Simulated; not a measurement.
# Gradients in LiTaO₃ at several cell volumes

Reference cell: a COD entry, its atoms then relaxed with PBE in this cell.

Space group R3c:H (No. 161); a = 5.1533, c = 13.7806 Å, γ = 120.00°.

```csv
site,Wyckoff,site symmetry,x,y,z
Li,6a,3.,0.0000,0.0000,0.7129
Ta,6a,3.,0.0000,0.0000,0.9949
O,18b,1,0.6770,0.7119,0.5922
```

One atom of each set is listed; the run and its k-mesh use a cell of 10 atoms with edges of 5.47, 5.47, 5.47 Å.

All values are calculated (DFT, PBE, plane waves and PAW, scalar-relativistic, 420 eV cutoff, Γ-centred 7×7×7 k-points, Fermi–Dirac smearing 0.02 eV), not measured.

The cell is scaled uniformly, and the ions relax again at each size.

Question: How do the gradients (10²¹ V/m²) respond?

Answer: 

```json
{"V/V₀": "0.94", "Li V_zz (η)": "0.091 (0.00)", "Ta V_zz (η)": "7.70 (0.00)", "O V_zz (η)": "1.92 (0.79)"}
{"V/V₀": "0.96", "Li V_zz (η)": "0.091 (0.00)", "Ta V_zz (η)": "6.53 (0.00)", "O V_zz (η)": "1.95 (0.78)"}
{"V/V₀": "0.98", "Li V_zz (η)": "0.094 (0.00)", "Ta V_zz (η)": "5.47 (0.00)", "O V_zz (η)": "1.98 (0.77)"}
{"V/V₀": "1.00", "Li V_zz (η)": "0.095 (0.00)", "Ta V_zz (η)": "4.49 (0.00)", "O V_zz (η)": "2.03 (0.74)"}
{"V/V₀": "1.02", "Li V_zz (η)": "0.093 (0.00)", "Ta V_zz (η)": "3.65 (0.00)", "O V_zz (η)": "2.09 (0.71)"}
{"V/V₀": "1.04", "Li V_zz (η)": "0.080 (0.00)", "Ta V_zz (η)": "3.66 (0.00)", "O V_zz (η)": "2.18 (0.70)"}
{"V/V₀": "1.06", "Li V_zz (η)": "0.071 (0.00)", "Ta V_zz (η)": "3.54 (0.00)", "O V_zz (η)": "2.25 (0.69)"}
```

Logarithmic slopes d ln|V_zz|/d ln V over the series, for the sites that change steadily: O 1.3. Point charges on a uniformly scaled lattice would give −1; atoms that shift within the cell as it changes, and charge that moves in the bonds, make the difference.

On Ta the rows don't lie on one smooth curve; each relaxation stops at forces of about 0.02 eV/Å, which can cause such scatter.

Without spin–orbit coupling the gradients at and beside Ta can be off by some per cent, at some sites by more. With these PAW files V_zz is typically within 2 to 3 % of all-electron values, but misses above 10 % occur on Li, Ta.

Timing: 7 timed runs behind this (inputs of 10 atoms) took 9 to 20 s of wall time each (median 10 s), on 4 threads of Intel Xeon 6975P-C (Granite Rapids). Launch command: `dft run input.yaml --threads 4 --pin off --max-ram 8192MiB --backend cpu --events-out ev --progress --plain --runs-dir out`. The hosts were shared, and the program was a development build.
